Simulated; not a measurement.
Input and command of a calculation (plane waves; scalar-relativistic PAW potentials unless the input names others):

```yaml
crystal:
  lattice:
    - [2.715817354, 2.715817354, 0.0]
    - [-2.715817354, 2.715817354, 0.0]
    - [0.0, 0.0, 5.8586946786]
  atoms:
    - { symbol: Ga, position: [0.0, 0.0, 0.0] }
    - { symbol: Ga, position: [0.5, 0.5, 0.5] }
    - { symbol: As, position: [0.5, 0.0, 0.75] }
    - { symbol: As, position: [0.0, 0.5, 0.25] }
basis:
  ecutwfc: 420
kpoints:
  mp_grid: { grid: [10, 10, 6] }
hamiltonian:
  xc: pbesol
  pseudopotentials: { kind: nc }
scf:
  occupations: { method: gaussian, width: 0.01 }
  max_iter: 50
output:
  forces: true
  eigenvalues: true
  stress: true
magnetization:
  spin_polarized: true
  spin_orbit: true
```

```bash
dft run input.yaml --threads 1 --pin off --max-ram 2560MiB --backend cpu --events-out ev --progress --plain --runs-dir out
```

Question: Will this input run?

Answer: The program refuses it, because of spin-orbit coupling on scalar files and without noncollinear: true (magnetization: not typed → {"spin_polarized": true, "spin_orbit": true}; hamiltonian.pseudopotentials: not typed → {"kind": "nc"}). Without those keys it is accepted.

Abridged log:
```
Error: 2 input errors — fix all and re-run
  1. inconsistent input (magnetization.spin_orbit, magnetization.noncollinear): true requires noncollinear: true — spin–orbit coupling acts on 2-spinor wavefunctions; set both flags
  2. inconsistent input (magnetization.spin_orbit, hamiltonian.pseudopotentials.kind): true requires a fully-relativistic hamiltonian.pseudopotentials.kind (nc_fr or paw_fr), or kind: all_electron without datasets and paw, which then solves Dirac's equation on LAPW. paw_fr resolves this project's PAW files (source: dft) by j as it reads them
```